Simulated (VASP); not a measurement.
Crystal: TaN.

```
Ta N
1.0
     0.00000    2.17900    2.17900
     2.17900    0.00000    2.17900
     2.17900    2.17900    0.00000
Ta N
1 1
Direct
  0.50000 0.50000 0.50000
  0.00000 0.00000 0.00000
```

Base run:

| Property | Result |
| --- | --- |
| Program | VASP 6.6.1 |
| Functional | PBEsol |
| Potentials or basis | VASP PAW PBE potentials, release 64 (Ta_pv, N) |
| Cutoff | 520 eV |
| k mesh | 7 × 7 × 7 |
| Occupations | gaussian, width 0.05 eV |
| Spin | collinear spin, ferromagnetic start |
| Starting moments | [0.5, 0.0] μB |
| Fixed moment | 4 μB |
| Hubbard terms | Ta d U = 6 eV |

Its results: pressure 113.9 GPa; net moment 4.00 μB per cell.

Problem. The run is repeated on the same cell with these changes: fixed moment from 4 μB to none. What comes out?

Solution. Pressure 25.4 GPa; net moment 0.00 μB per cell.

Caveats: the PAW data sets were made with another functional, which shifts forces and pressure a little; the moment is held away from its start (some runs); the pressure on the cell as given is tens of GPa (some runs); the total moment is fixed, so each spin has its own Fermi level (some runs).

Of two timed runs behind this (PBEsol+U single point; inputs of 2 atoms), the shorter needed 12 s of wall time and the longer 15 s, on one MPI rank of Intel Xeon Platinum 8259CL (Skylake/Cascade Lake). Launch command: `mpirun -np 1 vasp_std > vasp.out`. The hosts were shared, so the times are rough.
